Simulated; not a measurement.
A surface is cut from this relaxed crystal of MoIr:

```xyz
4
Lattice="4.4558 0.0000 0.0000 0.0000 2.7734 0.0000 0.0000 0.0000 4.8430" Properties=species:S:1:pos:R:3 pbc="T T T"
Mo    1.1139    0.0000    0.8258
Mo    3.3418    0.0000    4.0171
Ir    1.1139    1.3867    3.2712
Ir    3.3418    1.3867    1.5717
```

Miller indices refer to the conventional cell of Pmma (No. 51), a = 4.456 Å, b = 2.773 Å, c = 4.843 Å, α = 90.00°, β = 90.00°, γ = 90.00°.

The (100) slab of 6 planes, 11.1 Å thick with 15 Å of vacuum as cut; outer planes MoIr (top) and MoIr (bottom).

All numbers below come from DFT PBE, scalar-relativistic, plane waves, PAW. Plane waves to 420 eV, a k mesh through Γ of 12×7×1 on the computed 12-atom cell and Gaussian smearing (0.10 eV); no spin polarisation. The cell repeats along c with a dipole correction in the vacuum.

Results for the relaxed slab:

```json
{
 "Surface energy (mean of both faces)": "2.52 J/m²",
 "Work function": "4.78 eV"
}
```

Relaxation lowers the energy by 0.174 J/m² a face; the largest move is 0.120 Å.

```tsv
plane (bottom to top)	atoms	spacing to next, bulk (Å)	relaxed (Å)	change (%)	rumpling (Å)
1	MoIr	2.228	2.115	-5.1	0.058
2	MoIr	2.228	2.269	+1.9	0.055
3	MoIr	2.228	2.196	-1.4	0.082
4	MoIr	2.228	2.269	+1.9	0.082
5	MoIr	2.228	2.115	-5.1	0.055
6	MoIr				0.058
```

Slabs this thin can still miss converged surface energies by a few hundredths of a J/m² and work functions by about a tenth of an eV.

Spin-orbit coupling is left out, which matters for the bands of heavy elements.

Worked out: the slab's 12 atoms lie 4.231 eV above the same atoms in the bulk. Shared over two faces of 13.43 Å² this is 157.5 meV/Å², and 1 eV/Å² is 16.02 J/m², which gives 2.52 J/m². The top two spacings change in opposite senses (-5.1 and +1.9 %). The top plane, flat in the bulk, buckles with Ir 0.06 Å above Mo.

Wall-clock times, where recorded: PBE single point (2 runs, 4 to 12 atoms), 3.6 to 40 s each; PBE cell relaxation (4 atoms), 71 s; PBE relaxation (12 atoms), 4.7 min. They ran on 4 threads of Arm Neoverse V1. Launch command: `dft run input.yaml --threads 4 --pin off --max-ram 10240MiB --backend cpu --events-out ev --progress --plain --runs-dir out`. Each time covers all that its run computed. The hosts were shared, and the program was a development build.
